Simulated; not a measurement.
# Where the states of CaSi$_{2}$ lie

```cif
data_structure
_symmetry_space_group_name_H-M 'P-3m1'
_symmetry_Int_Tables_number 164
_cell_length_a 3.8500
_cell_length_b 3.8500
_cell_length_c 5.2000
_cell_angle_alpha 90.000
_cell_angle_beta 90.000
_cell_angle_gamma 120.000
_cell_volume 66.75
loop_
_atom_site_label
_atom_site_type_symbol
_atom_site_symmetry_multiplicity
_atom_site_Wyckoff_symbol
_atom_site_fract_x
_atom_site_fract_y
_atom_site_fract_z
_atom_site_occupancy
Ca1 Ca 1 a 0.00000 0.00000 0.00000 1
Si1 Si 2 d 0.33333 0.66667 0.40000 1
```

The runs use the primitive cell with vectors (3.850, 0.000, 0.000), (-1.925, 3.334, 0.000), (0.000, 0.000, 5.200) Å, to which the k mesh refers.

The geometry is COD entry 1536814, unchecked; take it as a test cell.

The calculation used an electronic-structure code, DFT, LDA, all-electron LAPW, scalar-relativistic.

Settings: a Γ-centred 11×11×7 k mesh, Fermi–Dirac smearing of 0.08 eV, basis error target 0.5 meV/atom, no spin polarisation.

States per eV and cell, averaged over 0.6 eV, from -9.4 to 0.6 eV, with energies (bin centres) from the Fermi level; empty bins are left out. 

```json
{"E (eV)": "-9.2", "total": "0.95"}
{"E (eV)": "-8.6", "total": "0.50"}
{"E (eV)": "-8.0", "total": "0.01"}
{"E (eV)": "-7.4", "total": "0.86"}
{"E (eV)": "-6.8", "total": "0.67"}
{"E (eV)": "-6.2", "total": "0.68"}
{"E (eV)": "-5.6", "total": "0.81"}
{"E (eV)": "-5.0", "total": "0.35"}
{"E (eV)": "-4.4", "total": "0.71"}
{"E (eV)": "-3.8", "total": "1.91"}
{"E (eV)": "-3.2", "total": "1.57"}
{"E (eV)": "-2.6", "total": "1.71"}
{"E (eV)": "-2.0", "total": "1.68"}
{"E (eV)": "-1.4", "total": "1.73"}
{"E (eV)": "-0.8", "total": "0.48"}
{"E (eV)": "-0.2", "total": "0.17"}
{"E (eV)": "0.4", "total": "0.95"}
```

Run time: the run behind this (3 atoms in its input) took 45 s of wall time on one thread of Arm Neoverse V1, with a peak memory of 0.44 GiB. Command: `dft run input.yaml --threads 1 --pin off --max-ram 4096MiB --backend cpu --events-out ev --progress --plain --runs-dir out`. The host was shared, and the program was a development build.
